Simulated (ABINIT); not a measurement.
# InAs (F-43m) in ABINIT: notebook

One crystal, InAs, is run at these levels: LDA, PBE, BLYP; tasks: equation of state, band structure, phonon dispersion.

All numbers are computed with ABINIT 10.8.3 (patched build); they aren't measurements. Logs are shortened: lines on timing, memory, paths and dates and some standing lists are left out, and cuts for length are marked. The log counts tension as positive stress, the text compression.

**What was measured.**

A printed reference work, data compilation reports, for a bulk crystal of InAs at 4.2 K: band gap 0.418 eV (direct).

How close the calculation comes is told below.

## 1. Starting point

It takes space group F-43m (No. 216, cubic). The conventional cell has a = 6.036 Å, b = 6.036 Å, c = 6.036 Å, α = 90.00°, β = 90.00°, γ = 90.00°. In (site symmetry -43m) is surrounded by 4 As at 2.61 Å. As (site symmetry -43m) has 4 In at 2.61 Å as nearest neighbours.

## 2. Equation of state, LDA

Contents of run.abi:

```
# Datasets: one volume each
ndtset 7
getwfk -1
scalecart1 3*0.9795861087
scalecart2 3*0.9864848297
scalecart3 3*0.9932883884
scalecart4 3*1.0000000000
scalecart5 3*1.0066227096
scalecart6 3*1.0131594038
scalecart7 3*1.0196128224

# Pseudopotentials
pp_dirpath "./"
pseudos "In.hgh, As.hgh"

# Structure
acell 3*1.0
rprim
     0.0000000000     5.7031934441     5.7031934441
     5.7031934441     0.0000000000     5.7031934441
     5.7031934441     5.7031934441     0.0000000000
ntypat 2
znucl 49 33
natom 2
typat 1 2
xred
     0.0000000000     0.0000000000     0.0000000000
     0.7500000000     0.7500000000     0.7500000000

# Plane-wave basis
ecut 18.0

# k points
kptopt 1
ngkpt 8 8 8
nshiftk 1
shiftk 0.0 0.0 0.0

# Exchange and correlation
ixc 7

# Bands and occupations
nband 8
occopt 3
tsmear 0.05 eV

# SCF cycle
nstep 100
tolvrs 1.0e-10

# Output
iomode 3
prtwf 1
prtden 0
prteig 0
prtebands 0
enunit 1
```

Potentials or basis: HGH LDA.

On the command line:

```console
$ abinit run.abi > log 2>&1
```

run.abo:

```text
.Version 10.8.3 of ABINIT
 DATASET    1 : space group F-4 3 m (#216); Bravais cF (face-center cubic)
================================================================================
 Values of the parameters that define the memory need for DATASET  1.
     intxc =       0    ionmov =       0      iscf =       7    lmnmax =       6
     lnmax =       6     mgfft =      32  mpssoang =       3    mqgrid =    3001
     natom =       2  nloc_mem =       1    nspden =       1   nspinor =       1
    nsppol =       1      nsym =      24    n1xccc =       0    ntypat =       2
    occopt =       3   xclevel =       1
       mpw =        1287          nfft =       32768          nkpt =          29
================================================================================
================================================================================
[... 61 lines left out ...]
 DATASET    7 : space group F-4 3 m (#216); Bravais cF (face-center cubic)
================================================================================
 Values of the parameters that define the memory need for DATASET  7.
     intxc =       0    ionmov =       0      iscf =       7    lmnmax =       6
     lnmax =       6     mgfft =      32  mpssoang =       3    mqgrid =    3001
     natom =       2  nloc_mem =       1    nspden =       1   nspinor =       1
    nsppol =       1      nsym =      24    n1xccc =       0    ntypat =       2
    occopt =       3   xclevel =       1
       mpw =        1448          nfft =       32768          nkpt =          29
================================================================================
================================================================================

--------------------------------------------------------------------------------
------------- Echo of variables that govern the present computation ------------
--------------------------------------------------------------------------------
 -outvars: echo values of preprocessed input variables --------
            acell      1.0000000000E+00  1.0000000000E+00  1.0000000000E+00 Bohr
              amu      1.14820000E+02  7.49215900E+01
             ecut      1.80000000E+01 Hartree
           enunit           1
           getwfk          -1
              ixc           7
           jdtset        1    2    3    4    5    6    7
         kptrlatt        8    0    0      0    8    0      0    0    8
          kptrlen1     6.32070767E+01
          kptrlen2     6.36522117E+01
          kptrlen3     6.40912063E+01
          kptrlen4     6.45242681E+01
          kptrlen5     6.49515936E+01
          kptrlen6     6.53733690E+01
          kptrlen7     6.57897712E+01
            natom           2
            nband           8
           ndtset           7
            ngfft          32      32      32
             nkpt          29
            nstep         100
             nsym          24
           ntypat           2
           occopt           3
           prtden           0
        prtebands           0
           prteig           0
            rprim1     0.0000000000E+00  5.5867690731E+00  5.5867690731E+00
                       5.5867690731E+00  0.0000000000E+00  5.5867690731E+00
                       5.5867690731E+00  5.5867690731E+00  0.0000000000E+00
            rprim2     0.0000000000E+00  5.6261138134E+00  5.6261138134E+00
                       5.6261138134E+00  0.0000000000E+00  5.6261138134E+00
                       5.6261138134E+00  5.6261138134E+00  0.0000000000E+00
            rprim3     0.0000000000E+00  5.6649158248E+00  5.6649158248E+00
                       5.6649158248E+00  0.0000000000E+00  5.6649158248E+00
                       5.6649158248E+00  5.6649158248E+00  0.0000000000E+00
            rprim4     0.0000000000E+00  5.7031934441E+00  5.7031934441E+00
                       5.7031934441E+00  0.0000000000E+00  5.7031934441E+00
                       5.7031934441E+00  5.7031934441E+00  0.0000000000E+00
            rprim5     0.0000000000E+00  5.7409640381E+00  5.7409640381E+00
                       5.7409640381E+00  0.0000000000E+00  5.7409640381E+00
                       5.7409640381E+00  5.7409640381E+00  0.0000000000E+00
            rprim6     0.0000000000E+00  5.7782440696E+00  5.7782440696E+00
                       5.7782440696E+00  0.0000000000E+00  5.7782440696E+00
                       5.7782440696E+00  5.7782440696E+00  0.0000000000E+00
            rprim7     0.0000000000E+00  5.8150491642E+00  5.8150491642E+00
                       5.8150491642E+00  0.0000000000E+00  5.8150491642E+00
                       5.8150491642E+00  5.8150491642E+00  0.0000000000E+00
          spgroup         216
           tolvrs      1.00000000E-10
           tsmear      1.83746611E-03 Hartree
            typat      1  2
           xangst1     0.0000000000E+00  0.0000000000E+00  0.0000000000E+00
                       4.4345863111E+00  4.4345863111E+00  4.4345863111E+00
           xangst2     0.0000000000E+00  0.0000000000E+00  0.0000000000E+00
                       4.4658168210E+00  4.4658168210E+00  4.4658168210E+00
           xangst3     0.0000000000E+00  0.0000000000E+00  0.0000000000E+00
                       4.4966165312E+00  4.4966165312E+00  4.4966165312E+00
           xangst4     0.0000000000E+00  0.0000000000E+00  0.0000000000E+00
                       4.5269999969E+00  4.5269999969E+00  4.5269999969E+00
           xangst5     0.0000000000E+00  0.0000000000E+00  0.0000000000E+00
                       4.5569810033E+00  4.5569810033E+00  4.5569810033E+00
           xangst6     0.0000000000E+00  0.0000000000E+00  0.0000000000E+00
                       4.5865726179E+00  4.5865726179E+00  4.5865726179E+00
           xangst7     0.0000000000E+00  0.0000000000E+00  0.0000000000E+00
                       4.6157872439E+00  4.6157872439E+00  4.6157872439E+00
            xcart1     0.0000000000E+00  0.0000000000E+00  0.0000000000E+00
                       8.3801536096E+00  8.3801536096E+00  8.3801536096E+00
            xcart2     0.0000000000E+00  0.0000000000E+00  0.0000000000E+00
                       8.4391707202E+00  8.4391707202E+00  8.4391707202E+00
            xcart3     0.0000000000E+00  0.0000000000E+00  0.0000000000E+00
                       8.4973737372E+00  8.4973737372E+00  8.4973737372E+00
            xcart4     0.0000000000E+00  0.0000000000E+00  0.0000000000E+00
                       8.5547901661E+00  8.5547901661E+00  8.5547901661E+00
            xcart5     0.0000000000E+00  0.0000000000E+00  0.0000000000E+00
                       8.6114460571E+00  8.6114460571E+00  8.6114460571E+00
            xcart6     0.0000000000E+00  0.0000000000E+00  0.0000000000E+00
                       8.6673661044E+00  8.6673661044E+00  8.6673661044E+00
            xcart7     0.0000000000E+00  0.0000000000E+00  0.0000000000E+00
                       8.7225737463E+00  8.7225737463E+00  8.7225737463E+00
             xred      0.0000000000E+00  0.0000000000E+00  0.0000000000E+00
                       7.5000000000E-01  7.5000000000E-01  7.5000000000E-01
            znucl       49.00000   33.00000

================================================================================

 chkinp: Checking input parameters for consistency, jdtset=   1.

 chkinp: Checking input parameters for consistency, jdtset=   2.
[... 33 lines left out ...]
 getcut: wavevector=  0.0000  0.0000  0.0000  ngfft=  32  32  32
         ecut(hartree)=     18.000   => boxcut(ratio)=   2.12067

--- Pseudopotential description ------------------------------------------------
- pspini: atom type   1  psp file is ./In.hgh
    3    1    2    0      2001   0.00000      pspcod,pspxc,lmax,lloc,mmax,r2well

 pspatm : COMMENT -
  the projectors are not normalized,
  so that the KB energies are not consistent with
  definition in PRB44, 8503 (1991).
  However, this does not influence the results obtained hereafter.

- pspini: atom type   2  psp file is ./As.hgh
    3    1    2    0      2001   0.00000      pspcod,pspxc,lmax,lloc,mmax,r2well

 pspatm : COMMENT -
  the projectors are not normalized,
  so that the KB energies are not consistent with
  definition in PRB44, 8503 (1991).
  However, this does not influence the results obtained hereafter.

   2.06028354E+02                                ecore*ucvol(ha*bohr**3)
--------------------------------------------------------------------------------

================================================================================

--- !BeginCycle
iteration_state: {dtset: 1, }
solver: {iscf: 7, nstep: 100, nline: 4, wfoptalg: 0, }
tolerances: {tolvrs: 1.00E-10, }
...
[... 989 lines left out ...]
-Cartesian components of stress tensor (GPa)         [Pressure= -5.7378E+00 GPa]
- sigma(1 1)=  5.73775809E+00  sigma(3 2)=  0.00000000E+00
- sigma(2 2)=  5.73775809E+00  sigma(3 1)=  0.00000000E+00
- sigma(3 3)=  5.73775809E+00  sigma(2 1)=  0.00000000E+00

== END DATASET(S) ==============================================================
================================================================================

 -outvars: echo values of variables after computation  --------
            acell      1.0000000000E+00  1.0000000000E+00  1.0000000000E+00 Bohr
           etotal1    -8.4589822382E+00
           etotal2    -8.4588701936E+00
           etotal3    -8.4584630994E+00
           etotal4    -8.4577958063E+00
           etotal5    -8.4568918047E+00
           etotal6    -8.4557744191E+00
           etotal7    -8.4544741039E+00
            fcart1    -0.0000000000E+00 -0.0000000000E+00 -0.0000000000E+00
                      -0.0000000000E+00 -0.0000000000E+00 -0.0000000000E+00
            fcart2    -0.0000000000E+00 -0.0000000000E+00 -0.0000000000E+00
                      -0.0000000000E+00 -0.0000000000E+00 -0.0000000000E+00
            fcart3    -0.0000000000E+00 -0.0000000000E+00 -0.0000000000E+00
                      -0.0000000000E+00 -0.0000000000E+00 -0.0000000000E+00
            fcart4    -0.0000000000E+00 -0.0000000000E+00 -0.0000000000E+00
                      -0.0000000000E+00 -0.0000000000E+00 -0.0000000000E+00
            fcart5    -0.0000000000E+00 -0.0000000000E+00 -0.0000000000E+00
                      -0.0000000000E+00 -0.0000000000E+00 -0.0000000000E+00
[... 38 lines left out ...]
                       0.0000000000E+00  0.0000000000E+00  0.0000000000E+00
           xangst1     0.0000000000E+00  0.0000000000E+00  0.0000000000E+00
                       4.4345863111E+00  4.4345863111E+00  4.4345863111E+00
           xangst2     0.0000000000E+00  0.0000000000E+00  0.0000000000E+00
                       4.4658168210E+00  4.4658168210E+00  4.4658168210E+00
           xangst3     0.0000000000E+00  0.0000000000E+00  0.0000000000E+00
                       4.4966165312E+00  4.4966165312E+00  4.4966165312E+00
           xangst4     0.0000000000E+00  0.0000000000E+00  0.0000000000E+00
                       4.5269999969E+00  4.5269999969E+00  4.5269999969E+00
           xangst5     0.0000000000E+00  0.0000000000E+00  0.0000000000E+00
                       4.5569810033E+00  4.5569810033E+00  4.5569810033E+00
           xangst6     0.0000000000E+00  0.0000000000E+00  0.0000000000E+00
                       4.5865726179E+00  4.5865726179E+00  4.5865726179E+00
           xangst7     0.0000000000E+00  0.0000000000E+00  0.0000000000E+00
                       4.6157872439E+00  4.6157872439E+00  4.6157872439E+00
             xred      0.0000000000E+00  0.0000000000E+00  0.0000000000E+00
                       7.5000000000E-01  7.5000000000E-01  7.5000000000E-01
 Calculation completed.
```

Wall time 45 s (1 thread of Arm Neoverse V1, shared host); peak memory 0.12 GiB.

What came out:

```
Equilibrium volume : 25.92 Å³/atom (rough: see the caveat)
Bulk modulus       : 60 GPa (rough)
```

Energy against volume, from the lowest point:
```csv
volume (Å³/atom),energy (meV/atom)
25.840,0.00
26.389,1.52
26.939,7.06
27.489,16.14
28.039,28.44
28.588,43.64
29.138,61.34
```

Caveat: pressures at fixed basis lie under the slope of the energies; the minimum lies near or beyond the end of the volumes run; HGH potentials are hard and often keep d shells in the core, so these values are rough.

## 3. Equation of state, PBE

Contents of run.abi:

```
ndtset 7
getwfk -1
scalecart1 3*0.9795861087
scalecart2 3*0.9864848297
scalecart3 3*0.9932883884
scalecart4 3*1.0000000000
scalecart5 3*1.0066227096
scalecart6 3*1.0131594038
scalecart7 3*1.0196128224

pp_dirpath "./"
pseudos "In.GGA_PBE-JTH.xml, As.GGA_PBE-JTH.xml"

acell 3*1.0 Angstrom
rprim
     0.0000000000     3.0180000000     3.0180000000
     3.0180000000     0.0000000000     3.0180000000
     3.0180000000     3.0180000000     0.0000000000
ntypat 2
znucl 49 33
natom 2
typat 1 2
xred
     0.0000000000     0.0000000000     0.0000000000
     0.7500000000     0.7500000000     0.7500000000

ecut 12.0
pawecutdg 24.0

kptopt 1
ngkpt 8 8 8
nshiftk 1
shiftk 0.0 0.0 0.0

ixc 11

nband 18
occopt 3
tsmear 0.00183747

nstep 100
tolvrs 1.0e-9

iomode 3
prtwf 1
prtden 0
prteig 0
prtebands 0
enunit 1
```

Potentials or basis: JTH PAW PBE v2.0.

On the command line:

```console
$ abinit run.abi > log 2>&1
```

run.abo:

```text
.Version 10.8.3 of ABINIT
 DATASET    1 : space group F-4 3 m (#216); Bravais cF (face-center cubic)
================================================================================
 Values of the parameters that define the memory need for DATASET  1.
     intxc =       0    ionmov =       0      iscf =      17    lmnmax =      18
     lnmax =       6     mgfft =      27  mpssoang =       3    mqgrid =    3001
     natom =       2  nloc_mem =       2    nspden =       1   nspinor =       1
    nsppol =       1      nsym =      24    n1xccc =       1    ntypat =       2
    occopt =       3   xclevel =       2
       mpw =         702          nfft =       19683          nkpt =          29
 PAW method is used; the additional fine FFT grid is defined by:
   mgfftf=        36    nfftf =     46656
================================================================================
================================================================================
[... 71 lines left out ...]
 DATASET    7 : space group F-4 3 m (#216); Bravais cF (face-center cubic)
================================================================================
 Values of the parameters that define the memory need for DATASET  7.
     intxc =       0    ionmov =       0      iscf =      17    lmnmax =      18
     lnmax =       6     mgfft =      27  mpssoang =       3    mqgrid =    3001
     natom =       2  nloc_mem =       2    nspden =       1   nspinor =       1
    nsppol =       1      nsym =      24    n1xccc =       1    ntypat =       2
    occopt =       3   xclevel =       2
       mpw =         799          nfft =       19683          nkpt =          29
 PAW method is used; the additional fine FFT grid is defined by:
   mgfftf=        40    nfftf =     64000
================================================================================
================================================================================

--------------------------------------------------------------------------------
------------- Echo of variables that govern the present computation ------------
--------------------------------------------------------------------------------
 -outvars: echo values of preprocessed input variables --------
            acell      1.8897261259E+00  1.8897261259E+00  1.8897261259E+00 Bohr
              amu      1.14820000E+02  7.49215900E+01
             ecut      1.20000000E+01 Hartree
[... 1253 lines left out ...]
  is sufficient for exact treatment of convolution.
  Such a large boxcut is a waste : you could raise ecut
  e.g. ecut=   29.187236 Hartrees makes boxcut=2

--------------------------------------------------------------------------------

-inwffil : will read wavefunctions from disk file runo_DS6_WFK.nc

================================================================================
[... 138 lines left out ...]
-Cartesian components of stress tensor (GPa)         [Pressure= -6.8786E+00 GPa]
- sigma(1 1)=  6.87860718E+00  sigma(3 2)=  0.00000000E+00
- sigma(2 2)=  6.87860718E+00  sigma(3 1)=  0.00000000E+00
- sigma(3 3)=  6.87860718E+00  sigma(2 1)=  0.00000000E+00

== END DATASET(S) ==============================================================
================================================================================

 -outvars: echo values of variables after computation  --------
            acell      1.8897261259E+00  1.8897261259E+00  1.8897261259E+00 Bohr
           etotal1    -1.7190708020E+02
           etotal2    -1.7190903600E+02
           etotal3    -1.7191057514E+02
           etotal4    -1.7191200823E+02
           etotal5    -1.7191293028E+02
           etotal6    -1.7191359779E+02
           etotal7    -1.7191400273E+02
            fcart1     7.4705076198E-28  7.4705076198E-28 -2.2411522859E-27
                      -7.4705076198E-28 -7.4705076198E-28  2.2411522859E-27
            fcart2     1.4956178626E-30  1.4956178626E-30 -4.4868535879E-30
                      -1.4956178626E-30 -1.4956178626E-30  4.4868535879E-30
            fcart3    -1.9012781864E-28 -1.9012781864E-28  5.7038345591E-28
                       1.9012781864E-28  1.9012781864E-28 -5.7038345591E-28
            fcart4    -0.0000000000E+00 -0.0000000000E+00 -0.0000000000E+00
                      -0.0000000000E+00 -0.0000000000E+00 -0.0000000000E+00
            fcart5    -1.4656974440E-30 -1.4656974440E-30  4.3970923320E-30
                       1.4656974440E-30  1.4656974440E-30 -4.3970923320E-30
[... 38 lines left out ...]
                       0.0000000000E+00  0.0000000000E+00  0.0000000000E+00
           xangst1     0.0000000000E+00  0.0000000000E+00  0.0000000000E+00
                       4.4345863141E+00  4.4345863141E+00  4.4345863141E+00
           xangst2     0.0000000000E+00  0.0000000000E+00  0.0000000000E+00
                       4.4658168241E+00  4.4658168241E+00  4.4658168241E+00
           xangst3     0.0000000000E+00  0.0000000000E+00  0.0000000000E+00
                       4.4966165343E+00  4.4966165343E+00  4.4966165343E+00
           xangst4     0.0000000000E+00  0.0000000000E+00  0.0000000000E+00
                       4.5270000000E+00  4.5270000000E+00  4.5270000000E+00
           xangst5     0.0000000000E+00  0.0000000000E+00  0.0000000000E+00
                       4.5569810064E+00  4.5569810064E+00  4.5569810064E+00
           xangst6     0.0000000000E+00  0.0000000000E+00  0.0000000000E+00
                       4.5865726210E+00  4.5865726210E+00  4.5865726210E+00
           xangst7     0.0000000000E+00  0.0000000000E+00  0.0000000000E+00
                       4.6157872470E+00  4.6157872470E+00  4.6157872470E+00
             xred      0.0000000000E+00  0.0000000000E+00  0.0000000000E+00
                       7.5000000000E-01  7.5000000000E-01  7.5000000000E-01
 Calculation completed.
```

Wall time 92 s (1 thread of Arm Neoverse V1, shared host); peak memory 0.13 GiB.

What came out:

| Quantity | Value |
| --- | --- |
| Equilibrium volume | 29.54 Å³/atom (rough: see the caveat) |
| Bulk modulus | 64 GPa (rough) |

Energy against volume, from the lowest point:
```
volume (Å³/atom)  energy (meV/atom)
          25.840              94.19
          26.389              67.58
          26.939              46.63
          27.489              27.14
          28.039              14.59
          28.588               5.51
          29.138               0.00
```

Caveat: the cutoff is too short for stress, so the log's stress isn't used; pressures at fixed basis lie under the slope of the energies; the fit is doubtful: noisy points or a state that changes with volume; the minimum lies near or beyond the end of the volumes run.

(Continued in part 2 of 2.)
